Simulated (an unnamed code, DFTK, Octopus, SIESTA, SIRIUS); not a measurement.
## MgBr2: 6 runs at one level of theory

```
CELL_PARAMETERS angstrom
3.81000 0.00000 0.00000
-1.90500 3.29956 0.00000
0.00000 0.00000 6.26000
ATOMIC_POSITIONS crystal
Br 0.66667 0.33333 0.75000
Br 0.33333 0.66667 0.25000
Mg 0.00000 0.00000 0.00000
```

Alike in all runs: task single point; functional PBEsol; k mesh 8 × 8 × 5; occupations fermi-dirac, width 0.05 eV; no spin polarisation; no spin-orbit coupling. Pressure is positive in compression and, in plane waves, holds the error of the finite cutoff.

```tsv
program and potentials	plane-wave cutoff (eV)	notes	pressure (GPa)	largest force (eV/Å)
SIRIUS, all-electron FP-LAPW, apw+lo standard	-	-	-	0.399
SIRIUS, PseudoDojo 0.4.1 PBEsol standard (scalar relativistic)	1152	-	-0.92	0.398
Octopus, pseudodojo_pbesol (PseudoDojo 0.4, PBEsol)	-	-	-	0.394
SIESTA, files PseudoDojo sr-pbesol-0.4.1-standard, DZP (energy shift 0.003 Ry; two zetas on semicore shells)	-	atomic basis	0.26	0.099
DFTK, PseudoDojo SR PBEsol 0.4.1 standard (PBEsol)	1143	-	-0.93	0.397
unnamed code, all-electron LAPW, scalar-relativistic	-	-	-0.94	0.402
```

Force on atom 1 (Br), eV/Å:

```
                                                                                      program and potentials      x      y      z
                                                               SIRIUS, all-electron FP-LAPW, apw+lo standard  0.000  0.000  0.399
                                              SIRIUS, PseudoDojo 0.4.1 PBEsol standard (scalar relativistic)  0.000  0.000  0.398
                                                         Octopus, pseudodojo_pbesol (PseudoDojo 0.4, PBEsol)  0.000  0.000  0.394
SIESTA, files PseudoDojo sr-pbesol-0.4.1-standard, DZP (energy shift 0.003 Ry; two zetas on semicore shells)  0.000  0.000  0.099
                                                          DFTK, PseudoDojo SR PBEsol 0.4.1 standard (PBEsol)  0.000  0.000  0.397
                                                             unnamed, all-electron LAPW, scalar-relativistic  0.000  0.000  0.402
```

The pressure spans -0.94 (unnamed code, all-electron LAPW, scalar-relativistic) to 0.26 GPa (SIESTA, files PseudoDojo sr-pbesol-0.4.1-standard, DZP (energy shift 0.003 Ry; two zetas on semicore shells)), with all-electron results at -0.94. Rows in atomic bases carry the error of their basis and grid, which can be large.

The functional is the same throughout but for its coding, so the spread measures potentials, basis and numerics; runs on potential files found faulty are left out.

Wall times with 3 atoms in the input: PBEsol single point in the unnamed code, 6.8 s on 2 threads. The hosts were shared with other jobs. The unnamed code was a development build.
